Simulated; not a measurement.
## AlInSb₂: random displacements

Level of theory: DFT LDA, scalar-relativistic, plane waves, PAW. The runs took a 420 eV cutoff, a Γ-centred 4×4×2 mesh and Gaussian smearing (0.03 eV). The mesh is coarse. Spin–orbit coupling is left out, which matters for the heavy elements here. No spin polarisation. Energies are free energies at this smearing, counted from the undisturbed cell; pressure is positive in compression.

Zero of the scan (as given, not relaxed at this level, and it needn't be the usual structure):

```
CELL_PARAMETERS angstrom
4.50617 0.00000 0.00000
0.00000 4.50617 0.00000
0.00000 0.00000 6.34882
ATOMIC_POSITIONS crystal
Al 0.00000 0.00000 0.00000
In 0.50000 0.50000 0.50000
Sb 0.00000 0.50000 0.23337
Sb 0.50000 0.00000 0.76663
```

The atoms are displaced (Å, in the unstrained cell):

```csv
atom,ux,uy,uz
Al1,-0.314,-0.146,-0.122
In2,0.157,0.052,0.161
Sb3,0.172,-0.050,-0.101
Sb4,-0.014,0.144,0.061
```

The cell is not strained.

(1) What are the energy change, the stress and the forces?

Answers

(1) ΔE = 186.7 meV/atom; stress (xx, yy, zz, yz, xz, xy; compression positive) (0.82, -0.80, -1.37, -2.11, 3.65, -0.77) GPa; gap on the mesh 0.02 eV.
| atom | Fx (eV/Å) | Fy | Fz |
| --- | --- | --- | --- |
| Al1 | 2.91 | 0.25 | 1.97 |
| In2 | 0.29 | 0.66 | -1.40 |
| Sb3 | -0.46 | -0.36 | 0.54 |
| Sb4 | -2.74 | -0.55 | -1.10 |

Cost: 1 run of about 0.12 core-minutes, on Arm Neoverse V1 (shared hosts).